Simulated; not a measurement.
A first try at a conversion between chain and input file of Hg2I3Br, space group Cm, using the program, Python API.

`convert_hg2i3br.py`
```python
import dft

lattice = dft.Lattice.of(
    (3.754531, -2.600657, 0.0),
    (3.754531, 2.600657, 0.0),
    (-0.371075, 0.0, 14.065814),
)
sites = [
    ("Hg", (0.659792, 0.659792, 0.334058)),
    ("Hg", (0.335547, 0.335547, 0.830959)),
    ("I", (0.407626, 0.407626, 0.463779)),
    ("I", (0.592274, 0.592274, 0.96314)),
    ("I", (0.91399, 0.91399, 0.204595)),
    ("Br", (0.090772, 0.090772, 0.708188)),
]
hg2i3br = dft.Crystal(lattice=lattice)
for symbol, position in sites:
    hg2i3br = hg2i3br.atom(symbol, position)

model = hg2i3br.calculation()
model = model.functional("PBE")
model = model.pseudopotentials("paw")
model = model.basis(510)
model = model.kpoints(length=14)
model = model.occupations("fixed")
model = model.mixing("anderson", beta=1.9, ndim=1)
model = model.scf(max_iterations=55)
model = model.relax(force_tolerance=0.01)
print(model.to_yaml())
```

```console
$ python convert_hg2i3br.py
crystal:
  lattice:
    - [3.754531, -2.600657, 0.0]
    - [3.754531, 2.600657, 0.0]
    - [-0.371075, 0.0, 14.065814]
  atoms:
    - { symbol: Hg, position: [0.659792, 0.659792, 0.334058] }
    - { symbol: Hg, position: [0.335547, 0.335547, 0.830959] }
    - { symbol: I, position: [0.407626, 0.407626, 0.463779] }
    - { symbol: I, position: [0.592274, 0.592274, 0.96314] }
    - { symbol: I, position: [0.91399, 0.91399, 0.204595] }
    - { symbol: Br, position: [0.090772, 0.090772, 0.708188] }
basis:
  ecutwfc: 510.0
kpoints:
  mp_grid:
    grid: [3, 3, 1]
hamiltonian:
  xc: pbe
  pseudopotentials:
    kind: paw
scf:
  max_iter: 55
  mixing:
    algorithm: anderson
    beta: 1.9
    ndim: 1
  occupations:
    method: fixed
relax:
  f_tol: 0.01
```

No error stopped it. What is wrong with the input all the same?

The fault: the mixing step is too large. The correction:

```diff
--- before
+++ after
@@ -25,3 +25,2 @@
 model = model.occupations("fixed")
-model = model.mixing("anderson", beta=1.9, ndim=1)
 model = model.scf(max_iterations=55)
```

With that change:

```console
$ python convert_hg2i3br.py
crystal:
  lattice:
    - [3.754531, -2.600657, 0.0]
    - [3.754531, 2.600657, 0.0]
    - [-0.371075, 0.0, 14.065814]
  atoms:
    - { symbol: Hg, position: [0.659792, 0.659792, 0.334058] }
    - { symbol: Hg, position: [0.335547, 0.335547, 0.830959] }
    - { symbol: I, position: [0.407626, 0.407626, 0.463779] }
    - { symbol: I, position: [0.592274, 0.592274, 0.96314] }
    - { symbol: I, position: [0.91399, 0.91399, 0.204595] }
    - { symbol: Br, position: [0.090772, 0.090772, 0.708188] }
basis:
  ecutwfc: 510.0
kpoints:
  mp_grid:
    grid: [3, 3, 1]
hamiltonian:
  xc: pbe
  pseudopotentials:
    kind: paw
scf:
  max_iter: 55
  occupations:
    method: fixed
relax:
  f_tol: 0.01
```

The input is only written out: it wasn't run, and its settings aren't tested. The structure comes from a database and needn't be a stable phase.

Two timed runs behind this (inputs of 6 atoms) took 0.3 s of wall time each, on one thread of Arm Neoverse V2. The hosts were shared with other jobs. The program was a development build.
